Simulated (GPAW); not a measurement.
Runs of GPAW 26.7.0 on Se. Symmetry: P3_121, No. 152, trigonal system. The conventional cell has a = 4.366 Å, b = 4.366 Å, c = 4.954 Å, α = 90.00°, β = 90.00°, γ = 120.00°. Se (site symmetry 2) has 2 Se at 2.37 Å as nearest neighbours. 

```tsv
task	level	potentials or basis	cell	k mesh	cutoff (eV)	smearing	maxiter	optimizer	fmax	max steps	target pressure	mesh quality	gap on the mesh (eV)	pressure (GPa)	largest force (eV/Å)
relaxation of cell and atoms	PBEsol	PAW data sets generated in the run's folder for this functional, pw	relaxed to 2 GPa	6 × 6 × 5	600	fermi-dirac 0.05 eV	150	BFGS	0.02 eV/Å	60	2 GPa	not flagged	(a)	2.1	0.02
relaxation of cell and atoms	PBEsol	PAW data sets generated in the run's folder for this functional, pw	relaxed	6 × 6 × 5	600	fermi-dirac 0.05 eV	150	BFGS	0.02 eV/Å	60	-	not flagged	(b)	-0.1	0.01
relaxation of cell and atoms	PBEsol	PAW data sets generated in the run's folder for this functional, pw	relaxed to 5 GPa	6 × 6 × 5	600	fermi-dirac 0.05 eV	150	BFGS	0.02 eV/Å	60	5 GPa	not flagged	0.77	5.0	-
relaxation of cell and atoms	PBEsol	PAW data sets generated in the run's folder for this functional, pw	relaxed to 30 GPa	6 × 6 × 5	600	fermi-dirac 0.05 eV	150	BFGS	0.02 eV/Å	60	30 GPa	not flagged	none	29.9	0.02
relaxation of cell and atoms	PBEsol	PAW data sets generated in the run's folder for this functional, pw	relaxed to 10 GPa	6 × 6 × 5	600	fermi-dirac 0.05 eV	150	BFGS	0.02 eV/Å	60	10 GPa	not flagged	0.68	10.0	-
relaxation of cell and atoms	PBEsol	PAW data sets generated in the run's folder for this functional, pw	relaxed to 20 GPa	6 × 6 × 5	600	fermi-dirac 0.05 eV	150	BFGS	0.02 eV/Å	60	20 GPa	not flagged	none	19.9	-
single point	PBE	GPAW PAW data sets (gpaw-data 1.2.1), pw	as given	6 × 6 × 5	500	fermi-dirac 0.05 eV	120	-	-	-	-	not flagged	1.31	2.7	0.42
```

Alike in all rows: no spin polarisation.

Task: Estimate the missing entries.

Result: (a) 0.81; (b) 0.88.

Caveats: the real-space grid changes only in steps as the cell moves (some runs); an odd mesh through Γ misses points on the zone boundary, where band edges often lie (some runs); the cutoff is short for stress and forces, so pressures can be off by a GPa or more (some runs).

A k mesh can miss the band edges, and the runs leave out spin-orbit coupling on Se.

A gap of «none» marks a metal or a gap under the smearing width.

Wall times with 3 atoms in the input: PBE single point, 31 s on one thread of Arm Neoverse V2; PBEsol cell relaxation (6 runs), 5.8 to 11 min each on one thread of Arm Neoverse V1. This isn't a like-for-like benchmark. The hosts were shared, so the times are rough.
